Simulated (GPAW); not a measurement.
**MgAl2C2 in GPAW: the effect of functional**

MgAl2C2:

```
Al Mg C
1.0
     3.37700    0.00000    0.00000
    -1.68850    2.92457    0.00000
     0.00000    0.00000    5.81700
Al Mg C
2 1 2
Cartesian
  1.6885 0.9749 3.6222
  0.0000 1.9497 2.1948
  0.0000 0.0000 0.0000
  1.6885 0.9749 1.5438
  0.0000 1.9497 4.2732
```

Alike in all runs:

- Program: GPAW 26.7.0
- Task: band structure
- Cutoff: 800 eV
- Basis: pw
- k mesh: 7 × 7 × 4
- Occupations: fermi-dirac, width 0.05 eV
- Spin: no spin polarisation

Q: One run gave: gap on the mesh 1.95 eV; pressure 5.2 GPa; largest force 3.15 eV/Å. Which functional did it use?
A. BLYP
B. PBEsol
C. LDA

A: A.

```tsv
functional	potentials or basis	gap on the mesh (eV)	pressure (GPa)	largest force (eV/Å)
LDA	the program's PAW data sets (release 1.2.1) made for this functional	1.63	-3.2	3.03
PBEsol	PAW data sets generated in the run's folder for this functional	1.58	1.1	3.07
BLYP	PAW data sets generated in the run's folder for this functional	1.95	5.2	3.15
```

Caveats: forces of over 1 eV/Å show positions far from the minimum, so gaps and moduli don't describe the material at rest.

A k mesh can miss the band edges.

Not every run made on this cell is shown here.

Wall-clock times with 5 atoms in the input: PBEsol band structure, 1.7 min; BLYP band structure, 1.8 min; LDA band structure, 1.8 min. They ran on one thread of AMD EPYC 7R43 (Zen 3). This isn't a like-for-like benchmark. The hosts were shared with other jobs, which can slow a run.
